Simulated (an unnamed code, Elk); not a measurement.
**Where the states of GaNi lie**

```
Ga Ni
1.0
     2.87758    0.00000    0.00000
     0.00000    2.87758    0.00000
     0.00000    0.00000    2.87758
Ga Ni
1 1
Direct
  0.00000 0.00000 0.00000
  0.50000 0.50000 0.50000
```

Structure from Materials Project entry mp-1941 (possibly hypothetical), not relaxed further.

Spin polarisation is left out, and whether a magnetic state lies lower isn't shown here.

Computed with DFT, PBE, all-electron APW+lo, Dirac cores, scalar-relativistic bands (Elk 11.2.3 with local patches).

Numerical set-up: a Γ-centred 10×10×10 k mesh, Fermi–Dirac smearing of 0.0816 eV, R·Kmax = 8 on the mean sphere radius, lmax = 10, no spin polarisation; the unnamed code's LAPW agrees with Elk's plain run of this crystal in finding no gap (where the two part, Elk's levels and gaps are left out).

**Question.** Which of the resolved shells contributes most within 0.3 eV of the Fermi level?

**Answer.** Ni d, with 62 % of all states there; Ga p follows with 8 %.

**Question.** Where is the centre of the filled Ni d states between -15 eV and the top of the filled states?

**Answer.** -2.25 eV from the Fermi level.

**Question.** Tabulate the density of states.

**Answer.** States per eV and cell, averaged over 0.6 eV, from -9.6 to 5.9 eV, with energies (bin centres) from the Fermi level; empty bins are left out. The partial columns, the largest 4 alone, are parts inside the muffin-tin spheres by angular momentum, or the part between the spheres (interstitial), summed over atoms of an element.
```tsv
E (eV)	total	Ni d	interstitial	Ga p	Ga s
-9.4	0.30	0.01	0.14	0.01	0.09
-8.8	0.37	0.01	0.17	0.02	0.11
-8.2	0.45	0.02	0.20	0.02	0.15
-7.6	0.44	0.04	0.19	0.02	0.14
-7.1	0.43	0.06	0.18	0.02	0.13
-6.5	0.46	0.09	0.18	0.04	0.11
-5.9	0.41	0.09	0.17	0.05	0.06
-5.3	0.44	0.10	0.19	0.06	0.03
-4.8	0.63	0.17	0.25	0.09	0.02
-4.2	1.46	0.60	0.50	0.21	0.03
-3.6	1.42	0.73	0.41	0.17	0.02
-3.0	2.43	1.67	0.50	0.15	0.00
-2.4	3.17	2.66	0.37	0.07	0.00
-1.9	5.23	4.62	0.42	0.06	0.00
-1.3	1.93	1.70	0.15	0.02	0.00
-0.7	1.26	1.00	0.13	0.05	0.01
-0.1	1.10	0.75	0.17	0.07	0.02
0.5	0.65	0.34	0.14	0.06	0.03
1.0	0.41	0.17	0.11	0.05	0.02
1.6	0.48	0.19	0.11	0.05	0.08
2.2	0.77	0.26	0.20	0.07	0.15
2.8	0.74	0.21	0.21	0.08	0.11
3.3	0.78	0.17	0.26	0.09	0.08
3.9	0.78	0.15	0.28	0.11	0.07
4.5	0.72	0.13	0.26	0.13	0.06
5.1	0.77	0.12	0.28	0.15	0.05
5.7	0.77	0.12	0.30	0.16	0.04
```

Wall time with 2 atoms in the input: unnamed code, 47 s on one thread of Arm Neoverse V1. The unnamed code was a development build.
